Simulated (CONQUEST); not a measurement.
The system is LiHg.

```xyz
2
Lattice="3.2870 0.0000 0.0000 0.0000 3.2870 0.0000 0.0000 0.0000 3.2870" Properties=species:S:1:pos:R:3 pbc="T T T"
Hg    1.6435    1.6435    1.6435
Li    0.0000    0.0000    0.0000
```

Base run:

| Item | Value |
| --- | --- |
| Program | CONQUEST 1.3 |
| Functional | PBE |
| Potentials or basis | PseudoDojo NC PBE, SZ, grid cutoff 120 Ha |
| k mesh | 8 × 8 × 8 |
| Occupations | fermi-dirac, width 0.05 eV |
| Spin | no spin polarisation |

Its results: band gap on the k mesh none (metal or under the smearing width); pressure 20.7 GPa.

Q: The run is repeated on the same cell with these changes: potentials or basis from PseudoDojo NC PBE, SZ, grid cutoff 120 Ha to PseudoDojo NC PBE, DZP, grid cutoff 120 Ha. What comes out?

A: Band gap on the k mesh none (metal or under the smearing width); pressure 3.4 GPa.

Caveats: the basis of atomic orbitals isn't converged, which shifts pressures, moduli and gaps; the atomic basis is small (some runs); so large a pressure means that the cell lies far from this level's equilibrium, or that cutoff or potentials fall short (some runs).

Timing: of two timed runs behind this (PBE single point), the shorter took 11 s of wall time and the longer 49 s, on one thread of Intel Xeon Platinum 8488C (Sapphire Rapids). Launch command: `OMP_NUM_THREADS=1 Conquest`. The hosts were shared with other jobs, which can slow a run.
